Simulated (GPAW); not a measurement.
Crystal: SnSeS.

```
CELL_PARAMETERS angstrom
3.76020 0.00000 0.00000
-1.88010 3.25643 0.00000
0.00000 0.00000 6.36403
ATOMIC_POSITIONS crystal
Sn 0.33333 0.66667 0.00765
Se 0.00000 0.00000 0.75771
S 0.66667 0.33333 0.23464
```

The cell comes from a database or a generator and needn't be the stable form of this composition.

Base run:

```yaml
Program: GPAW 26.7.0
Functional: LDA
Potentials_or_basis: the program's PAW data sets (release 1.2.1) made for this functional
Cutoff: 450 eV
Basis: pw
k_mesh: 7 × 7 × 4
Occupations: fermi-dirac, width 0.05 eV
Spin: no spin polarisation
```

Its results: band gap on the k mesh 0.91 eV, indirect (least direct gap 1.18 eV); pressure -3.3 GPa; largest force 0.115 eV/Å.

**Question.** The run is repeated on the same cell with these changes: functional from LDA to r2SCAN; potentials or basis from the program's PAW data sets (release 1.2.1) made for this functional to GPAW PAW data sets (gpaw-data 1.2.1); cutoff from 450 eV to 600 eV. What comes out?

**Answer.** Band gap on the k mesh 1.35 eV, indirect (least direct gap 1.76 eV); pressure -0.2 GPa; largest force 0.033 eV/Å.

Caveats: spin-orbit coupling is left out, which moves the levels of the heavy elements; the cutoff is short for stress and forces, so pressures can be off by a GPa or more (some runs); an odd mesh through Γ misses points on the zone boundary, where band edges often lie (some runs); the PAW data sets were made with another functional, which shifts forces and pressure a little (some runs).

Not every run made on this cell is shown here.

Wall-clock times with 3 atoms in the input: LDA single point, 24 s on one thread of Intel Xeon Platinum 8259CL (Skylake/Cascade Lake); r2SCAN band structure, 7.6 min on one thread of Arm Neoverse V1. Each time covers all that its run computed. The hosts were shared, so the times are rough.
